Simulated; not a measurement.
Input and command of a calculation (plane waves; scalar-relativistic PAW potentials unless the input names others):

```yaml
crystal:
  lattice:
    - [6.35890818, 0.0, 0.0]
    - [0.0, 6.35890818, 0.0]
    - [0.0, 0.0, 4.65284701]
  atoms:
    - { symbol: H, position: [0.67878262, 0.5, 0.1765376] }
    - { symbol: H, position: [0.0, 0.17878262, 0.1765376] }
    - { symbol: H, position: [0.0, 0.82121738, 0.1765376] }
    - { symbol: H, position: [0.32121738, 0.5, 0.1765376] }
    - { symbol: H, position: [0.17878262, 0.0, 0.8234624] }
    - { symbol: H, position: [0.82121738, 0.0, 0.8234624] }
    - { symbol: H, position: [0.5, 0.67878262, 0.8234624] }
    - { symbol: H, position: [0.5, 0.32121738, 0.8234624] }
    - { symbol: P, position: [0.5, 0.5, 0.0] }
    - { symbol: P, position: [0.0, 0.0, 0.0] }
    - { symbol: I, position: [0.5, 0.0, 0.39277051] }
    - { symbol: I, position: [0.0, 0.5, 0.60722949] }
basis:
  ecutwfc: 420
kpoints:
  mp_grid: { grid: [4, 4, 6] }
  KSPACING: 60
hamiltonian:
  xc: pbe
scf:
  occupations: { method: gaussian, width: 0.02 }
  max_iter: 50
output:
  forces: true
  eigenvalues: true
  stress: true
relax:
  adjacent_minimum: "off"
  f_tol: 0.01
  max_steps: 80
  cell: { stress_tol: 0.05 }
```

```bash
dft run input.yaml --threads 1 --pin off --max-ram 2560MiB --backend cpu --events-out ev --progress --plain --runs-dir out
```

**Question.** Will this input run?

**Answer.** The program refuses it, because of a keyword of another program (kpoints.KSPACING: not typed → 60). Without that key it is accepted.

Abridged log:
```
Error: YAML parse error: error: line 23 column 3: unknown field `KSPACING`, expected one of mp_grid, list, band_path, initial_grid, further_shifts
  --> <input>:23:3
   |
21 | kpoints:
22 |   mp_grid: { grid: [4, 4, 6] }
23 |   KSPACING: 60
   |   ^ unknown field `KSPACING`, expected one of mp_grid, list, band_path, initial_grid, further_shifts
24 | hamiltonian:
25 |   xc: pbe
   |
```